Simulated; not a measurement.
## NbAl3 under changes of volume

One of the cells (15.774 Å³/atom); the others are scaled copies at fixed shape and fractional positions:

```
CELL_PARAMETERS angstrom
-1.91698 1.91698 4.29245
1.91698 -1.91698 4.29245
1.91698 1.91698 -4.29245
ATOMIC_POSITIONS crystal
Nb 0.00000 0.00000 0.00000
Al 0.25000 0.75000 0.50000
Al 0.75000 0.25000 0.50000
Al 0.50000 0.50000 0.00000
```

The cell comes from a database or a generator and needn't be the stable form of this composition.

- Program: an electronic-structure code
- Functional: LDA
- Potentials or basis: built-in PAW
- Cutoff: 420 eV (not typed: the program's choice for these potentials)
- k mesh: 10 × 10 × 10
- Occupations: fermi-dirac, width 0.05 eV
- Spin: no spin polarisation

```csv
volume (Å³/atom),energy over the lowest point (meV/atom),pressure (GPa)
14.828,?,?
15.143,0.00,1.5
15.459,0.00,-1.4
15.774,5.35,-4.0
16.089,15.53,-6.3
16.405,30.04,-8.4
16.720,48.46,-10.3
```

Problem. What does the run at 14.828 Å³/atom give?

Solution. Energy over the lowest point 5.94 meV/atom; pressure 4.7 GPa.

Worked out: A Birch-Murnaghan fit of order 3 (a polynomial in V^(-2/3)) to the other rows has its minimum at 15.30 Å³/atom with B0 = V·E''(V) = 139 GPa and B' = 4.1 at fixed shape and positions, which overstates the stiffness. It gives 5.94 meV/atom at 14.828 Å³/atom, against the run's 5.94, and -dE/dV = 4.6 GPa, against 4.7.

Energies are extrapolated to zero smearing.

Caveats: the PAW data sets come from PBE, with cores solved anew for the run's functional, which leaves a small shift of forces and pressure.

Run times: 7 timed runs behind this (LDA single point; inputs of 4 atoms) took 4.7 to 7.3 s of wall time each (median 6.5 s), on one thread of Intel Xeon at 2.3 GHz. Launch command: `dft run input.yaml --threads 1 --pin off --max-ram 3584MiB --backend cpu --events-out ev --progress --plain --runs-dir out`. The hosts were shared, so the times are rough. The program was a development build.
